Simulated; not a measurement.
# CrN (F-43m): a series of runs, part 2 of 2

Earlier steps stand in the parts before.

### 8 Single point, r2SCAN, collinear spin, ferromagnetic start, 11.07 Å³/atom (volume scaled by 1.04)

File input.yaml:

```yaml
crystal:
  lattice:
    - [0.0, 2.2288070427, 2.2288070427]
    - [2.2288070427, 0.0, 2.2288070427]
    - [2.2288070427, 2.2288070427, 0.0]
  atoms:
    - { symbol: Cr, position: [0.75, 0.75, 0.75], spin: 3.0 }
    - { symbol: "N", position: [0.0, 0.0, 0.0] }
hamiltonian:
  xc: r2scan
  pseudopotentials: { kind: paw }
magnetization:
  spin_polarized: true
kpoints:
  mp_grid: { grid: [10, 10, 10] }
scf:
  occupations: { method: fermi_dirac, width: 0.05 }
output:
  forces: true
  stress: true
  eigenvalues: true
```

On the command line:

```console
$ dft run input.yaml --threads 2 --pin off --max-ram 5632MiB --backend cpu --events-out ev --progress --plain --runs-dir out
```

It took 6.7 s on 2 threads of Arm Neoverse V1, shared host; peak memory 0.38 GiB.

Results (log left out):

- Free energy: -3768.8349 eV
- Pressure: -9.0 GPa
- Band gap on the k mesh: none (metal or under the smearing width)
- Net moment: 2.20 μB per cell
- Absolute moment: 2.50 μB per cell
- Site moments: Cr +1.89; N -0.13 μB

Caveat: the magnetic or orbital state may not be the lowest; a cell with one magnetic atom can't hold antiferromagnetic order, which such compounds often take; the PAW data sets come from PBE, with cores solved anew for the run's functional, which leaves a small shift of forces and pressure.

### 9 Single point, r2SCAN, collinear spin, ferromagnetic start, 11.28 Å³/atom (volume scaled by 1.06)

input.yaml, as its differences from that of step 8:

```diff
@@ -2,5 +2,5 @@
   lattice:
-    - [0.0, 2.2288070427, 2.2288070427]
-    - [2.2288070427, 0.0, 2.2288070427]
-    - [2.2288070427, 2.2288070427, 0.0]
+    - [0.0, 2.2430036486, 2.2430036486]
+    - [2.2430036486, 0.0, 2.2430036486]
+    - [2.2430036486, 2.2430036486, 0.0]
   atoms:
```

Potentials or basis: built-in PAW.

On the command line:

```console
$ dft run input.yaml --threads 2 --pin off --max-ram 5632MiB --backend cpu --events-out ev --progress --plain --runs-dir out
```

Wall time 6.7 s (2 threads of Arm Neoverse V1, shared host); peak memory 0.38 GiB.

It converged, with:

```
Free energy            : -3768.8066 eV
Pressure               : -12.3 GPa
Band gap on the k mesh : none (metal or under the smearing width)
Net moment             : 2.24 μB per cell
Absolute moment        : 2.56 μB per cell
Site moments           : Cr +1.93; N -0.14 μB
```

Caveat: the magnetic or orbital state may not be the lowest; a cell with one magnetic atom can't hold antiferromagnetic order, which such compounds often take; the PAW data sets come from PBE, with cores solved anew for the run's functional, which leaves a small shift of forces and pressure.

### 10 Equation of state, r2SCAN, collinear spin, ferromagnetic start

This step only gathers the single runs of the series.

Results:

```
Equilibrium volume                      : 10.58 Å³/atom
Bulk modulus                            : 220 GPa
Pressure derivative of the bulk modulus : 4.4
```

Energy against volume, from the lowest point:
| volume (Å³/atom) | energy (meV/atom) |
| --- | --- |
| 10.007 | 23.43 |
| 10.220 | 8.76 |
| 10.433 | 1.21 |
| 10.646 | 0.00 |
| 10.859 | 4.46 |
| 11.072 | 14.07 |
| 11.285 | 28.24 |

Caveat: the magnetic or orbital state may not be the lowest; the PAW data sets were made with another functional, which shifts forces and pressure a little.

### 11 Phonons, PBEsol, collinear spin, ferromagnetic start

File input.yaml:

```yaml
crystal:
  lattice:
    - [0.0, 2.19985822, 2.19985822]
    - [2.19985822, 0.0, 2.19985822]
    - [2.19985822, 2.19985822, 0.0]
  atoms:
    - { symbol: Cr, position: [0.75, 0.75, 0.75], spin: 3.0 }
    - { symbol: "N", position: [0.0, 0.0, 0.0] }
hamiltonian:
  xc: pbesol
  pseudopotentials: { kind: paw }
magnetization:
  spin_polarized: true
kpoints:
  mp_grid: { grid: [10, 10, 10] }
scf:
  occupations: { method: fermi_dirac, width: 0.05 }
phonons:
  method: dfpt
  qmesh: [2, 2, 2]
  temperatures: { t_max: 1000, t_step: 100 }
  qpath:
    path:
      - [[0.0, 0.0, 0.0], [0.5, 0.0, 0.5], [0.5, 0.25, 0.75], [0.375, 0.375, 0.75], [0.0, 0.0, 0.0], [0.5, 0.5, 0.5], [0.625, 0.25, 0.625], [0.5, 0.25, 0.75], [0.5, 0.5, 0.5], [0.375, 0.375, 0.75]]
      - [[0.625, 0.25, 0.625], [0.5, 0.0, 0.5]]
    npoints: 8
```

Potentials or basis: built-in PAW.

On the command line:

```console
$ dft run input.yaml --threads 2 --pin off --max-ram 5632MiB --backend cpu --events-out ev --progress --plain --runs-dir out
```

What it wrote:

```text
Warning: phonons: the dynamical matrix that this run interpolates holds no multipole term above the dipole-dipole one, and a site of this crystal is no centre of inversion, so its interpolated transverse optical and acoustic branches and sound speeds can stay off near Gamma, and the density of states and the thermodynamics with them. What a run solves at a wave vector of phonons.qpoints, Gamma apart, where the deck admits one, is free of this, and under fd what a larger phonons.supercell samples
Warning: RAYON_NUM_THREADS=2 ignored (pool sized by the plan → 2); use --threads N
Engine: dft, aarch64-unknown-linux-gnu
Pseudopotentials: kind: paw
Pseudopotential: Cr, paw, valence charge 14, recommended cutoff 420 eV (normal), Cr.paw
Pseudopotential: N, paw, valence charge 5, recommended cutoff 420 eV (normal), N.paw
Functional definition: PBEsol
  exchange = pbesol_x
  correlation = pbesol_c
Crystal: 2 atoms, lattice volume = 21.292 Å³
Basis set: ecut = 420 eV, 411 PW (Γ), exchange–correlation on 48×48×48 points (8 copies of the dense FFT grid, shifted against one another)
[... 76 lines left out ...]
--- Phonons (Γ-DFPT): 2 representative perturbations + reference (Σ response iterations 6) ---
  ASR residual: 3.377e-4 → 0.000e0 eV/Å²; symmetrization residual: 1.646e-6 eV/Å²
  ASR residual per site (eV/Å²): 3.38e-4 3.65e-6
  Γ frequencies (cm⁻¹): 0.00 0.00 0.00 521.98 521.98 521.98
--- Phonons (arbitrary-q DFPT): 3 irreducible q on the 2×2×2 mesh ---
  q = [0.0000, 0.0000, 0.0000] (star 1, of the zone-centre solve; hermiticity 2.98e-7, symmetrization 3.40e-13): -0.00 0.00 0.00 521.98 521.98 521.98
  q = [0.0000, 0.0000, -0.5000] (star 4, 2 solved perturbations on 282 of 1000 k-point pairs; hermiticity 1.69e-7, symmetrization 1.13e-13): 160.23 160.23 304.77 529.77 529.77 535.31
  q = [0.0000, -0.5000, -0.5000] (star 3, 4 solved perturbations in 546 linear systems a pass and spin channel, the states on 171 of 1000 k-point pairs; hermiticity 1.45e-7, symmetrization 1.77e-13): 193.83 193.83 313.90 475.03 534.75 534.75
  sum rule: each row above includes the acoustic sum rule's correction from the zone centre's row sums; it moved no ω² by more than (1.33 cm⁻¹)²
  mesh force constants: q→R imaginary residual 3.87e-17; ASR residual 3.377e-4 → 0.000e0 eV/Å²; symmetrization residual 3.164e-15 eV/Å²
  interpolated dispersion: 82 rows × 6 modes
  density of states and harmonic sums: on the 24×24×24 q-mesh, interpolated from the force constants of a 2×2×2 supercell (no non-analytic term)
  largest difference from the sums on the solved wave vectors: F 5.84e-2 eV, S 9.07e-5 and C_V 3.23e-5 eV/K
  zero-point energy: 0.135549 eV/cell   skipped modes (ω ≤ 0): 3   left out of the sums: 3.62e-5 of the cell's modes: C_V's classical limit lies that fraction below 3 k_B per atom; for a crystal, a wire or a layer, F and S can be off by more, and a phonons.interpolated_qmesh denser along its periods is the remedy for the sampling
```

phbands.tsv:

```text
# q_distance	omega_0_inv_cm	omega_1_inv_cm	omega_2_inv_cm	omega_3_inv_cm	omega_4_inv_cm	omega_5_inv_cm	omega_0_thz	omega_1_thz	omega_2_thz	omega_3_thz	omega_4_thz	omega_5_thz
# format = dft-phbands/1
[... 83 lines left out ...]
9.040957	193.336266	196.841287	312.673547	476.348719	534.535851	534.989752	5.796075	5.901153	9.373717	14.280575	16.024982	16.038589
9.104070	193.708424	194.600179	313.594143	475.360235	534.698740	534.813565	5.807232	5.833967	9.401316	14.250941	16.029865	16.033307
9.167183	193.831650	193.831650	313.903675	475.027063	534.753437	534.753437	5.810927	5.810927	9.410595	14.240953	16.031505	16.031505
```

Run time: 57 s. Hardware: 2 threads of Arm Neoverse V1, shared host; peak memory 0.76 GiB.

Results:

- Free energy: -3728.7507 eV
- Band gap on the k mesh: none (metal or under the smearing width)
- Net moment: 1.87 μB per cell
- Absolute moment: 2.08 μB per cell
- Site moments: Cr +1.57; N -0.09 μB
- Highest phonon frequency: 535 cm⁻¹

Phonon frequencies in cm⁻¹ (negative: imaginary):
```
                q point              frequencies
  (0.000, 0.000, 0.000)        0 0 0 522 522 522
 (0.000, 0.000, -0.500)  160 160 305 530 530 535
(0.000, -0.500, -0.500)  194 194 314 475 535 535
```

Caveat: the q mesh is small, so phonon branches between its points and thermal values are rough; a cell with one magnetic atom can't hold antiferromagnetic order, which such compounds often take; the PAW data sets come from PBE, with cores solved anew for the run's functional, which leaves a small shift of forces and pressure. With open d or f shells a metallic result of PBEsol can be an artefact of self-interaction; +U or a hybrid may open a gap.

### 12 Overview

```csv
task,level,cutoff (eV),points for each segment of the path,q mesh,gap on the mesh (eV),moment (μB)
band structure,r2SCAN,500,14,-,none,2.14
equation of state,r2SCAN,500,-,-,-,-
phonons,PBEsol,420,8,2 × 2 × 2,none,1.87
```

Alike in all rows: potentials or basis built-in PAW; spin collinear, ferromagnetic start; cell as given; k mesh 10 × 10 × 10; smearing fermi-dirac 0.05 eV.

Caveats: the magnetic or orbital state may not be the lowest (some runs); a cell with one magnetic atom can't hold antiferromagnetic order, which such compounds often take (some runs); the PAW data sets come from PBE, with cores solved anew for the run's functional, which leaves a small shift of forces and pressure (some runs); the PAW data sets were made with another functional, which shifts forces and pressure a little (some runs).

Absolute energies hang on the potentials; compare differences alone.
